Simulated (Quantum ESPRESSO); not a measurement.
The system is TiPd.

```xyz
2
Lattice="2.8147 0.0000 0.0000 0.0000 2.8147 0.0000 0.0000 0.0000 3.8658" Properties=species:S:1:pos:R:3 pbc="T T T"
Pd    1.4074    1.4074    1.9329
Ti    0.0000    0.0000    0.0000
```

The cell comes from a database or a generator and needn't be the stable form of this composition.

| Item | Value |
| --- | --- |
| Program | Quantum ESPRESSO 7.5 |
| Task | relaxation of cell and atoms |
| Functional | PBEsol |
| Dispersion | D3(BJ) |
| Potentials or basis | GBRV 1.5 PBEsol |
| Cutoff | 612 eV |
| Density cutoff | 4898 eV |
| k mesh | 9 × 9 × 7 |
| Occupations | fermi-dirac, width 0.05 eV |
| Spin | no spin polarisation |

At the start: pressure -8.9 GPa; volume 15.31 Å³/atom.

**Question.** Where does the relaxation end?

**Answer.** Over 4 steps the energy falls by 21.8 meV/atom and the volume is 14.54 Å³/atom (-5.1 %); space group P4/mmm (No. 123, to 0.05 Å).

The path:
| step | energy change (eV) | largest force (eV/Å) | pressure (GPa) | volume (Å³) |
| --- | --- | --- | --- | --- |
| 1 | 0.0000 | 0.0000 | -8.93 | 30.63 |
| 2 | -0.0254 | 0.0000 | -6.05 | 30.07 |
| 3 | -0.0434 | 0.0000 | 0.48 | 29.00 |
| 4 | -0.0436 | 0.0000 | -0.02 | 29.07 |

Final structure:
```
CELL_PARAMETERS angstrom
2.76817 0.00000 0.00000
0.00000 2.76817 0.00000
0.00000 0.00000 3.79422
ATOMIC_POSITIONS crystal
Pd 0.50000 0.50000 0.50000
Ti 0.00000 0.00000 0.00000
```

Caveat: pairwise dispersion overbinds metals, which lowers pressure and volume.

Run time: the PBEsol+D3(BJ) cell relaxation behind this (2 atoms in its input) took 82 s (wall time) on 2 MPI ranks of Arm Neoverse V1. The host was shared with other jobs, which can slow a run.
